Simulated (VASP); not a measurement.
A run of VASP 6.6.1:

INCAR

```
SYSTEM = Si11C12
ALGO     = Normal         ! electronic algorithm
EDIFF    = 1E-5           ! SCF threshold, eV
ENCUT    = 450            ! plane-wave cutoff, eV
GGA      = PS             ! functional
ISIF     = 2              ! what is computed and relaxed
ISMEAR   = 0              ! smearing method
ISPIN    = 2              ! spin polarisation
ISYM     = 0            
KPAR     = 4            
LASPH    = .TRUE.         ! aspherical terms in the spheres
LCHARG   = .FALSE.        ! write CHGCAR
LORBIT   = 11             ! projections on sites
LREAL    = Auto         
LWAVE    = .FALSE.        ! write WAVECAR
MAGMOM   = 0 0 0 0 0 0 0 0 0 0 0 0.5 0.5 0.5 0 0 0 0 0 0.5 0 0 0 ! initial moments
NBANDS   = 67             ! bands
NELM     = 120            ! most SCF steps
NUPDOWN  = 2              ! fixed moment
PREC     = Accurate       ! precision mode
SIGMA    = 0.03           ! smearing width, eV
```

KPOINTS

```
k-points
0
G
  3 4 4
  0 0 0
```

Contents of POSCAR:

```
Si11C12                                 
1.0
    0.0000000000      6.5370000000      6.5370000000
    4.3580000000      0.0000000000      4.3580000000
    4.3580000000      4.3580000000      0.0000000000
  Si              C             
    11    12
Direct
     0.9968692440801695    0.9951490724933190    0.5057527177505334
     0.9967334426166387    0.5035306479267452    0.9976973947195144
     0.9965856238222887    0.5029421525083799    0.5057553416707807
     0.3365235151065154    0.9989900543797848    0.0007506781005101
     0.3380673467700349    0.9976687676058408    0.4975079330236257
     0.3379467258929407    0.4956693825196005    0.9998126122270111
     0.3337396469971626    0.4991828806439948    0.5011793388947571
     0.6743151257471692    0.9955719077151673    0.9975279576616214
     0.6673604214335664    0.9986385592248826    0.5025112334481332
     0.6672304384142678    0.5004403127797266    0.0009889322326897
     0.6681955011010676    0.4984153471013384    0.5005862918866797
     0.0934854443121961    0.1408729953202763    0.1430438561394289
     0.0938081654599907    0.1375863276294239    0.5822735991529897
     0.0937485586248868    0.5796558538772630    0.1403943112913090
     0.0835964685791536    0.6237143794480137    0.6262280787023251
     0.4263381177884896    0.1195483300632667    0.1214217732428864
     0.4155903675613217    0.1246996075014488    0.6282049458986849
     0.4154426983103571    0.6263733188143499    0.1268308017234762
     0.4182069313657698    0.6232290709199264    0.6253227309109862
     0.7267502529547772    0.1369847574718221    0.1391105463918316
     0.7507787304676709    0.1238688558038205    0.6253320548206140
     0.7506198728520415    0.6233922354545114    0.1260962842152466
     0.7491293597415289    0.6250911827970885    0.6274185858943752
```

Potentials or basis: VASP PAW PBE potentials, release 64 (Si, C).

Launch:

```console
$ cat potpaw_PBE.64/Si/POTCAR potpaw_PBE.64/C/POTCAR > POTCAR
$ mpirun -np 4 vasp_std > vasp.out
```

Hardware: 4 MPI ranks on Intel(R) Xeon(R) Platinum 8488C (Sapphire Rapids), on a shared host.

Task: Estimate the wall time of this run.

Result: Run time: 9.4 min on 4 MPI ranks on Intel(R) Xeon(R) Platinum 8488C (Sapphire Rapids) (shared host), peak memory 0.75 GiB a rank. Counts: scf iterations 14, k points 26.
